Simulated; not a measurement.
NiHg under pressure: fit and missing row

NiHg, Pm-3m, a = 3.089 Å. The structure is a COD entry; whether it is the stable form wasn't checked. The program: PBEsol, PAW, 420 eV, Γ-centred 14×14×14 mesh on 2 atoms, Gaussian smearing 0.10 eV; no spin polarisation. Cell and atoms are relaxed at each pressure, and no other structure is tried, so the rows at high pressure may lie past a change of phase.

| V (Å³/atom) | P (GPa) |
| --- | --- |
| ? | 89.99 |
| 12.104 | 49.99 |
| 13.066 | 24.99 |
| 13.786 | 12.00 |
| 14.377 | 3.97 |
| 14.641 | 1.00 |
| 14.737 | 0.00 |
| 14.837 | -1.00 |

**Question.** Take V0 = 14.737 Å³/atom, fit the third-order Birch–Murnaghan form to the other rows, and predict the missing volume.

**Answer.** With the Eulerian strain f = ½[(V0/V)^(2/3) − 1] and y = P/[3f(1 + 2f)^(5/2)], the form is the line y = B0 + 1.5 B0 (B0′ − 4) f. Rows (f, y): 0.07011, 171.2; 0.04177, 163.2; 0.02274, 157.4; 0.00831, 152.8; 0.00218, 151.3; -0.00225, 149.8. Means f = 0.02381, y = 157.62; Σ(Δf)² = 0.003855, ΣΔfΔy = 1.144; the slope is their ratio. y = 150.5 + 296.9 f GPa, so B0 = 150.5 GPa and B0′ = 4 + 2 × (296.9)/(3 × 150.5) = 5.32. P = 89.99 GPa is met at f = 0.10345 (y = 181.21), so V = V0 (1 + 2f)^(−3/2) = 11.115 Å³/atom. The run gave 11.105 Å³/atom, so the fit is 0.010 Å³/atom too high, 0.27 % of the span of the series, against an rms of 0.0010 Å³/atom on the fitted rows. The row lies outside the fitted range. The points of y bend away from a line: a fourth-order term fitted to them gives P = 90.08 GPa at this row's volume (the line 90.50, the run 89.99).

Spin–orbit coupling is left out, which can shift energies with elements as heavy as these.

Timing: 8 of the runs behind this (inputs of 2 atoms) took 30 to 40 s of wall time each (median 35 s), on one thread (processor not recorded). Among them: PBEsol cell relaxation, 40 s. Launch command: `dft run input.yaml --threads 1 --pin off --max-ram 1331MiB --backend cpu --events-out ev --progress --plain --runs-dir out`. The program was a development build.
